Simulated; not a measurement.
Stress against strain in Zr₂Au

```yaml
crystal:
  lattice:
    - [-1.63600, 1.63600, 5.75000]
    - [1.63600, -1.63600, 5.75000]
    - [1.63600, 1.63600, -5.75000]
  atoms:
    - { symbol: Zr, position: [0.34000, 0.34000, 0.00000] }
    - { symbol: Zr, position: [0.66000, 0.66000, 0.00000] }
    - { symbol: Au, position: [0.00000, 0.00000, 0.00000] }
```

Atoms are numbered in the order listed.

Conventional cell: a = 3.272 Å, b = 3.272 Å, c = 11.500 Å, α = 90.00°, β = 90.00°, γ = 90.00°. Zr (atom 1) is surrounded by 4 Au at 2.96 Å and 8 Zr at 3.10 to 3.27 Å. Au (atom 3) is surrounded by 8 Zr at 2.96 Å and 4 Au at 3.27 Å.

The cell is COD entry 1510330, as deposited and not checked against the literature; nothing was relaxed.

Spin polarisation is left out, and whether a magnetic state lies lower isn't shown here.

No spin–orbit coupling, which matters for the heavy atoms here.

Computed with an electronic-structure code, DFT, PBEsol, all-electron LAPW, scalar-relativistic.

Settings: a Γ-centred 17×17×17 k mesh, Fermi–Dirac smearing of 0.05 eV, basis error target 0.5 meV/atom, no spin polarisation.

The strain is applied along the Cartesian axes of the cell as listed (the other components stay zero). Fractional coordinates are held (clamped ions).

σ is the change of stress from the unstrained cell, whose pressure is -0.14 GPa (positive in compression); in σ tension is positive, so slopes are stress–strain coefficients at that pressure. In a metal the k mesh adds noise.

Only quantities that a quadratic follows smoothly over the whole series are listed; rougher ones are left out.

```csv
εzz,σzz (GPa),σxx (GPa)
-0.0200,-3.25,-2.54
0.0000,0.00,0.00
0.0100,1.55,1.17
0.0200,3.04,2.28
```

(1) Fit the series and read off the stiffness at zero strain.

(2) One run, at εzz = -0.0100, is withheld. Predict its row.

## Answers

(1) Least-squares fits y = p0 + p1 x + p2 x² to the rows give σzz (GPa): p1 = 157, p2 = -270; σxx (GPa): p1 = 120, p2 = -320. So C33 = 157 GPa and C13 = 120 GPa, for these axes.

(2) The fits give -1.60, -1.24; the run gave -1.60, -1.24.

Timing: 5 timed runs behind this (inputs of 3 atoms) needed 6.7 to 8.4 min of wall time each (median 7.9 min), on one thread of Arm Neoverse V1 or Intel Xeon Platinum 8259CL (Skylake/Cascade Lake). Launch command: `dft run input.yaml --threads 1 --pin off --max-ram 4096MiB --backend cpu --events-out ev --progress --plain --runs-dir out`. The hosts were shared, and the program was a development build.
